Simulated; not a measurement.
Set up this calculation, as the native input.

```
Task                : band structure
Functional          : r2SCAN
Potentials or basis : all-electron LAPW, scalar-relativistic
Cutoff              : 264 eV (chosen from the basis error)
Basis error allowed : 0.001 eV/atom
k mesh              : 9 × 9 × 8
Occupations         : fermi-dirac, width 0.05 eV
Spin                : no spin polarisation
```

TiRh:

```xyz
2
Lattice="2.9880 0.0000 0.0000 0.0000 2.9880 0.0000 0.0000 0.0000 3.3500" Properties=species:S:1:pos:R:3 pbc="T T T"
Rh    0.0000    0.0000    0.0000
Ti    1.4940    1.4940    1.6750
```

One way to write it, as run:

input.yaml

```yaml
crystal:
  lattice:
    - [2.988, 0.0, 0.0]
    - [0.0, 2.988, 0.0]
    - [0.0, 0.0, 3.35]
  atoms:
    - { symbol: Rh, position: [0.0, 0.0, 0.0] }
    - { symbol: Ti, position: [0.5, 0.5, 0.5] }
kpoints:
  mp_grid: { grid: [9, 9, 8] }
  band_path:
    path:
      - [0.0, 0.0, 0.0]
      - [0.0, 0.5, 0.0]
      - [0.5, 0.5, 0.0]
      - [0.0, 0.0, 0.0]
      - [0.0, 0.0, 0.5]
      - [0.0, 0.5, 0.5]
      - [0.5, 0.5, 0.5]
      - [0.0, 0.0, 0.5]
    npoints: 12
scf:
  occupations: { method: fermi_dirac, width: 0.05 }
hamiltonian:
  xc: r2scan
  pseudopotentials: { kind: all_electron, lapw: { basis_error: 0.001 } }
output:
  forces: true
  stress: true
  eigenvalues: true
```

Potentials or basis: all-electron LAPW, scalar-relativistic.

Run with:

```console
$ dft run input.yaml --threads 1 --pin off --max-ram 3072MiB --backend cpu --events-out ev --progress --plain --runs-dir out
```

Results of the run:

```json
{
 "Pressure": "-3.0 GPa",
 "Band gap along the path": "none (metal or under the smearing width)"
}
```

It took 17 s on 1 thread of Intel(R) Xeon(R) 6975P-C (Granite Rapids) (shared host), peak memory 0.51 GiB.
